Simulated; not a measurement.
NaCl: competing structures

These are results of an electronic-structure code, DFT PBE, scalar-relativistic, plane waves, PAW, not measurements. Settings: cutoff 420 eV, Γ-centred meshes spaced at most about 0.3 Å⁻¹ (2π included), Gaussian smearing. No spin polarisation.

The zero of energy is the elements' standard structures at the same level (Cl₂ as a molecule); no fitted shifts are applied.

These are static total energies at zero pressure. Only the structures computed here compete, so a lower one can exist. No dispersion correction is applied, so the spacing and binding between layers, chains or molecules are poorly described (P4/mmm, P6/mmm), and this can change margins and order among such cells. Kohn–Sham gaps at this level usually fall short of measured ones.

Invented guesses and database cells were relaxed alike, and ends that match in structure were merged. ΔE counts from the first row. Coordination counts Cl atoms around Na (those within 1.25 times the shortest such distance or 1.15 times the sum of covalent radii). The ends were matched against large subsets of the Crystallography Open Database and the Materials Project, so a missing match doesn't prove that a structure is unreported.

```csv
#,reached from,type and space group,atoms,Å³/atom,coordination,ΔE (meV/atom),gap on mesh (eV),in databases,checks
1,a measured cell (COD),"rock salt, Fm-3m (No. 225)",2,23.1,Na 6,0,5.00,COD,no imaginary mode on a 4×4×4 q mesh
2,"a relaxed cell, shaken at random and relaxed again","nickel arsenide, P6_3/mmc (No. 194)",4,23.2,Na 6,25,4.89,no match,no imaginary mode on a 2×2×1 q mesh
3,"4-connected net, two elements alternating, changed on relaxing",P6_3/mmc (No. 194),4,28.0,Na 5,31,4.74,no match,no imaginary mode on a 2×2×1 q mesh
4,"4-connected net, two elements alternating","zinc blende, F-43m (No. 216)",2,30.5,Na 4,67,4.85,no match,no imaginary mode at Γ (other wave vectors untested)
5,"6-connected net, two elements alternating",I4_1md (No. 109),4,23.4,Na 6,81,4.43,no match,no imaginary mode at Γ (other wave vectors untested)
6,"4-connected net, two elements alternating",I-43m (No. 217),8,38.7,Na 4,93,4.84,no match,no imaginary mode at Γ (other wave vectors untested)
7,ZnAg type (Cmmm),Cmmm (No. 65),2,27.2,Na 4,133,4.15,no match,-
8,random cell,P4/mmm (No. 123),2,46.8,Na 4,141,4.57,no match,imaginary modes on a 4×4×2 q mesh (to 36i cm⁻¹)
9,a cell as deposited in COD,"caesium chloride, Pm-3m (No. 221)",2,21.5,Na 8,155,3.97,COD,-
10,"4-connected net, two elements alternating",Pm-3m (No. 221),6,28.0,Na 4,334,2.38,no match,-
11,random cell,P6/mmm (No. 191),2,99.3,Na 2,425,4.38,no match,-
```

The lowest: Space group Fm-3m (No. 225), cubic, a = 5.696 Å. Na is surrounded by 6 Cl at 2.85 Å; around Cl lie 6 Na at 2.85 Å. Its energy over the elements is −1.848 eV/atom. It is a structure that the Crystallography Open Database (COD) lists.

```cif
data_structure
_symmetry_space_group_name_H-M 'Fm-3m'
_symmetry_Int_Tables_number 225
_cell_length_a 5.6956
_cell_length_b 5.6956
_cell_length_c 5.6956
_cell_angle_alpha 90.000
_cell_angle_beta 90.000
_cell_angle_gamma 90.000
_cell_volume 184.76
loop_
_atom_site_label
_atom_site_type_symbol
_atom_site_symmetry_multiplicity
_atom_site_Wyckoff_symbol
_atom_site_fract_x
_atom_site_fract_y
_atom_site_fract_z
_atom_site_occupancy
Na1 Na 4 a 0.00000 0.00000 0.00000 1
Cl1 Cl 4 b 0.50000 0.00000 0.00000 1
```

The second: Space group P6_3/mmc (No. 194), hexagonal, a = 3.955 Å, c = 6.843 Å. Na is surrounded by 6 Cl at 2.85 Å; around Cl lie 6 Na at 2.85 Å. Counting Cl atoms around Na, the first and the second both have Na 6. Shaken at random and relaxed again, row 11 falls into row 2, 0.40 eV/atom lower, so it is a saddle point or a shallow minimum. Shaken at random and relaxed again, row 3 came back. Shaken at random and relaxed again, row 4 came back. Shaken at random and relaxed again, row 5 came back. Shaken at random and relaxed again, row 6 came back. Shaken at random and relaxed again, row 7 falls into row 1, 133 meV/atom lower, so it is a saddle point or a shallow minimum. Shaken at random and relaxed again, row 8 came back. Cells without such a test can be saddle points.

```cif
data_structure
_symmetry_space_group_name_H-M 'P 1'
_symmetry_Int_Tables_number 1
_cell_length_a 3.9549
_cell_length_b 3.9549
_cell_length_c 6.8432
_cell_angle_alpha 90.000
_cell_angle_beta 90.000
_cell_angle_gamma 120.000
_cell_volume 92.70
loop_
_atom_site_label
_atom_site_type_symbol
_atom_site_fract_x
_atom_site_fract_y
_atom_site_fract_z
_atom_site_occupancy
Na1 Na 0.00000 0.00000 0.00000 1
Na2 Na 0.00000 0.00000 0.50000 1
Cl1 Cl 0.66667 0.33333 0.75000 1
Cl2 Cl 0.33333 0.66667 0.25000 1
```

Some types were kept out of the candidates beforehand, so the set may lack a known form.
